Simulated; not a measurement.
**Could HgTe exist in this structure?**

Plane-wave DFT with scalar-relativistic PAW potentials. The crystal relaxes under PBE to P3_121 with a = 4.726 Å, c = 10.416 Å, 33.57 Å³/atom. No spin polarisation. This form isn't the usual stable structure of the compound.

```
CELL_PARAMETERS angstrom
4.72575 0.00000 0.00000
-2.36288 4.09262 0.00000
0.00000 0.00000 10.41561
ATOMIC_POSITIONS crystal
Hg 0.31868 0.31868 0.00000
Hg 0.00000 0.68132 0.66667
Hg 0.68132 0.00000 0.33333
Te 0.48660 0.48660 0.50000
Te 0.00000 0.51340 0.16667
Te 0.51340 0.00000 0.83333
```

**Question.** Test it against the elements, against displacements at the zone centre and against strain.

**Answer.**
- Energy over the elements: -0.118 eV/atom (PBE, standard states in the same functional, gases uncorrected)
- Optical modes at Γ: all 15 real, 22 to 165 cm⁻¹ (PBEsol, without the LO-TO term)
- Least eigenvalue of the elastic tensor: 10 GPa (PBEsol)

It passes all three tests. So it is a local minimum against everything tried and bound against the elements. Modes at other wave vectors, other structures and decomposition into other compounds weren't tested here. The modes and the tensor belong to cells relaxed at their own level (29.85 Å³/atom for the tensor), not to the cell shown; modes and shear constants soften as a cell grows, so the larger cell shown may fail a test that the smaller one passes.

Spin–orbit coupling is left out, which can shift energies with elements as heavy as these.

Timing: 7 timed runs behind this took 3.1 s to 22 min of wall time each (median 12 s), on 1 to 4 threads of AMD EPYC 9R45 (Zen 5) or Intel Xeon Platinum 8375C (Ice Lake), where recorded. For example: PBE cell relaxation (6 atoms), 47 s on one thread; PBEsol phonon run, 7.6 min on 4 threads; PBEsol elastic-constant run (6 atoms), 22 min on 4 threads. This isn't a like-for-like benchmark. Some hosts were shared, and the program was a development build.
